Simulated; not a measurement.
**InTe (Fm-3m): equation of state and elastic constants**

An exercise on one series of results from a longer session: the logs are not shown, and one member is left open.

Method: DFT PBEsol, scalar-relativistic, plane waves, PAW.

**The starting structure**

Symmetry: Fm-3m, No. 225, cubic system. The conventional cell has a = 6.159 Å, b = 6.159 Å, c = 6.159 Å, α = 90.00°, β = 90.00°, γ = 90.00°. In (site symmetry m-3m) has 6 Te at 3.08 Å as nearest neighbours. Around Te (site symmetry m-3m) lie 6 In at 3.08 Å.

Structure file:

```
In Te
1.0
     0.00000    3.07944    3.07944
     3.07944    0.00000    3.07944
     3.07944    3.07944    0.00000
In Te
1 1
Direct
  0.00000 0.00000 0.00000
  0.50000 0.50000 0.50000
```

This cell comes from an earlier session at PBEsol: 29.202 Å³/atom at -0.06 GPa, on a 10×10×10 mesh.

Volume factors to run: 0.980, 1.020, 0.960, 1.040.

Set-up of the first run:

input.yaml reads:

```yaml
crystal:
  lattice:
    - [0.0, 3.0587713731, 3.0587713731]
    - [3.0587713731, 0.0, 3.0587713731]
    - [3.0587713731, 3.0587713731, 0.0]
  atoms:
    - { symbol: In, position: [0.0, 0.0, 0.0] }
    - { symbol: Te, position: [0.5, 0.5, 0.5] }
basis:
  ecutwfc: 420
  ecutrho_ratio: 4
kpoints:
  mp_grid: { grid: [10, 10, 10] }
hamiltonian:
  xc: pbesol
scf:
  occupations: { method: gaussian, width: 0.05 }
output:
  forces: true
  stress: true
  eigenvalues: true
```

Among the steps run: Scaling the volume by 0.980; At 1.020 of the relaxed volume; Volume × 0.960; Scaling the volume by 1.040.

One of the session's tables, all rows but one given; the rest of the session is left out.

| volume (Å³/atom) | energy (meV/atom) | pressure (GPa) |
| --- | --- | --- |
| 28.034 | 7.34 | 2.17 |
| 28.618 | 1.63 | 0.99 |
| 29.202 | 0.00 | -0.06 |
| 29.786 | ? | ? |
| 30.370 | 7.11 | -1.79 |

Q: Estimate the row for volume (Å³/atom) = 29.786 from the others.

Worked estimate for «energy (meV/atom)». A straight line through the neighbours (29.202, 0.00) and (30.370, 7.11) gives 0.00 + (7.11 − 0.00) × (29.786 − 29.202) / (30.370 − 29.202) = 3.55; a parabola fitted to 3 rows on both sides gives 1.83.

The run gave: energy (meV/atom): 1.96; pressure (GPa): -0.99. In «energy (meV/atom)» the line misses by +1.59 and the parabola by -0.13.

volume (Å³/atom), energy (meV/atom) and a bar:
```
    28.03        7.3 ##############################
    28.62        1.6 #######
    29.20        0.0 
    29.79        2.0 ########
    30.37        7.1 #############################
```

Limits of these values: Spin–orbit coupling is left out, though the cell holds Te; it can open a gap where p bands cross.

Wall time of the runs with 2 atoms in the input, where recorded: PBEsol single point (5 runs), 1.5 to 4.3 s each; PBEsol elastic-constant run, 15 s. They ran on 4 threads (processor not recorded). This isn't a like-for-like benchmark. The program was a development build.
